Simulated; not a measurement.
Method: DFT PBE, scalar-relativistic, plane waves, PAW. All cells share a 420 eV cutoff and Γ-centred k meshes spaced at most about 0.3 Å⁻¹ (about 0.25 or finer for metals, 2π included). Collinear spin in cells that started with moments and kept them past the coarse steps, no spin elsewhere.

All energies are static (0 K, no zero-point motion).

Two forms of CrWN₂ were relaxed alike.

A. (site moments Cr 1.8; W -0.2 μB)

```yaml
crystal:
  lattice:
    - [-1.99926, 1.99926, 2.94227]
    - [1.99926, -1.99926, 2.94227]
    - [1.99926, 1.99926, -2.94227]
  atoms:
    - { symbol: Cr, position: [0.00000, 0.00000, 0.00000] }
    - { symbol: W, position: [0.50000, 0.50000, 0.00000] }
    - { symbol: N, position: [0.50000, 0.00000, 0.50000] }
    - { symbol: N, position: [0.00000, 0.50000, 0.50000] }
```

B. (site moments Cr 2.0 μB)

```yaml
crystal:
  lattice:
    - [1.44996, 0.83714, 5.28113]
    - [-1.44996, 0.83714, 5.28113]
    - [0.00000, -1.67427, 5.28113]
  atoms:
    - { symbol: Cr, position: [0.16704, 0.16704, 0.16704] }
    - { symbol: W, position: [0.00077, 0.00077, 0.00077] }
    - { symbol: N, position: [0.58344, 0.58344, 0.58344] }
    - { symbol: N, position: [0.75394, 0.75394, 0.75394] }
```

Question: Which is lower in energy, and by how much?

Answer: B is lower, by 298 meV/atom. A has space group I4/mmm (No. 139), 11.8 Å³/atom and no gap on its mesh; B has space group R3m (No. 160), 9.6 Å³/atom and no gap. Counting N atoms around Cr and W (those within 1.25 times the shortest such distance or 1.15 times the sum of covalent radii), A has Cr 4, W 4 and B has Cr 6, W 6. The denser one is the lower, and pressure would at first widen the difference. In A, Cr has 4 N at 2.00 Å and 6 W at 2.83–2.94 Å; W is surrounded by 4 N at 2.00 Å and 6 Cr at 2.83–2.94 Å; around N lie 2 Cr at 2.00 Å and 2 W at 2.00 Å. In B, Cr has 6 N at 2.10–2.13 Å, 1 W at 2.63 Å, 6 Cr at 2.90 Å and 3 W at 3.13 Å; W is surrounded by 6 N at 2.14–2.16 Å, 1 Cr at 2.63 Å, 6 W at 2.90 Å and 3 Cr at 3.13 Å; around N on its first site lie 3 Cr at 2.13 Å and 3 W at 2.14 Å; 1 more site not described. Origin: A was invented; B is a Materials Project cell, relaxed. A third cell relaxed alike, in P-3m1, lies 32 meV/atom below the lower of the two.

Spin–orbit coupling, which can matter for W, is left out. The magnetic state reached may not be the lowest. Cells relaxed within their symmetry can be saddle points. Some types were kept out of the candidates beforehand, so the set may lack a known form.

Time and hardware: 3 of the runs behind this (PBE cell relaxation; inputs of 4 atoms) needed 3.3 to 28 min of wall time each, on one thread of Arm Neoverse V2. Launch command: `dft run input.yaml --threads 1 --pin off --max-ram 2560MiB --backend cpu --events-out ev --progress --plain --runs-dir out`. The hosts were shared, so the times are rough. The program was a development build.
